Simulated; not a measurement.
**ZnNi: pressure against volume**

ZnNi, P4/mmm, a = 2.669 Å, c = 3.221 Å. The structure is a COD entry; whether it is the stable form wasn't checked. The program: PBEsol, PAW, 420 eV, Γ-centred 16×16×14 mesh on 2 atoms, Gaussian smearing 0.10 eV; no spin polarisation. Shape and atoms are relaxed at each volume; pressure is positive in compression.

```
V (Å³/atom) P (GPa)
     10.779        ?
     11.123     5.63
     11.468    -0.03
     11.812    -4.77
     12.156    -8.75
```

**Question.** Take V0 = 11.468 Å³/atom, count pressures from its P0 = -0.03 GPa, fit the third-order Birch–Murnaghan form to the other rows, and predict the missing pressure.

**Answer.** With the Eulerian strain f = ½[(V0/V)^(2/3) − 1] and y = (P − P0)/[3f(1 + 2f)^(5/2)], the form is the line y = B0 + 1.5 B0 (B0′ − 4) f. Rows (f, y): 0.01029, 174.2; -0.00976, 170.1; -0.01905, 168.1. Means f = -0.006173, y = 170.80; Σ(Δf)² = 0.0004497, ΣΔfΔy = 0.09325; the slope is their ratio. y = 172.1 + 207.4 f GPa, so B0 = 172.1 GPa and B0′ = 4 + 2 × (207.4)/(3 × 172.1) = 4.80. At V = 10.779, f = 0.02109, y = 176.47 and P = 12.35 GPa. The run gave 12.37 GPa, so the fit is 0.02 GPa too low, a small miss on the scale of the series. The form still works here, 33 % of the fitted range beyond its end.

Wall times with 2 atoms in the input, where recorded: PBEsol fixed-volume relaxation (7 runs), 9.3 to 26 s each; PBEsol cell relaxation, 35 s. They ran on one thread of various Arm Neoverse and Intel Xeon processors. This isn't a like-for-like benchmark. The hosts were shared with other jobs. The program was a development build.
